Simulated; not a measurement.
# Rh under changes of volume

One of the cells (13.671 Å³/atom); the others are scaled copies at fixed shape and fractional positions:

```
Rh
1.0
     0.00000    1.89785    1.89785
     1.89785    0.00000    1.89785
     1.89785    1.89785    0.00000
Rh
1
Direct
  0.00000 0.00000 0.00000
```

- Program: an electronic-structure code
- Functional: r2SCAN
- Potentials or basis: all-electron LAPW, scalar-relativistic
- Cutoff: 278 eV (chosen from the basis error)
- Basis error allowed: 0.001 eV/atom
- k mesh: 12 × 12 × 12
- Occupations: fermi-dirac, width 0.05 eV
- Spin: no spin polarisation

| volume (Å³/atom) | energy over the lowest point (meV/atom) | pressure (GPa) |
| --- | --- | --- |
| 12.851 | 54.03 | 21.7 |
| 13.125 | 23.96 | 13.9 |
| 13.398 | ? | ? |
| 13.671 | 0.00 | 0.9 |
| 13.945 | 3.37 | -4.5 |
| 14.218 | 15.43 | -9.3 |
| 14.492 | 35.14 | -13.5 |

Problem. What does the run at 13.398 Å³/atom give?

Solution. Energy over the lowest point 6.43 meV/atom; pressure 7.0 GPa.

Worked out: A Birch-Murnaghan fit of order 3 (a polynomial in V^(-2/3)) to the other rows has its minimum at 13.71 Å³/atom with B0 = V·E''(V) = 283 GPa and B' = 5.1. It gives 6.46 meV/atom at 13.398 Å³/atom, against the run's 6.43, and -dE/dV = 6.9 GPa, against 7.0.

Energies are extrapolated to zero smearing.

Run times: 7 timed runs behind this (r2SCAN single point) took 9.4 to 13 s of wall time each (median 9.9 s), on one thread of AMD EPYC 7R43 (Zen 3). Launch command: `dft run input.yaml --threads 1 --pin off --max-ram 3072MiB --backend cpu --events-out ev --progress --plain --runs-dir out`. The hosts were shared, so the times are rough. The program was a development build.
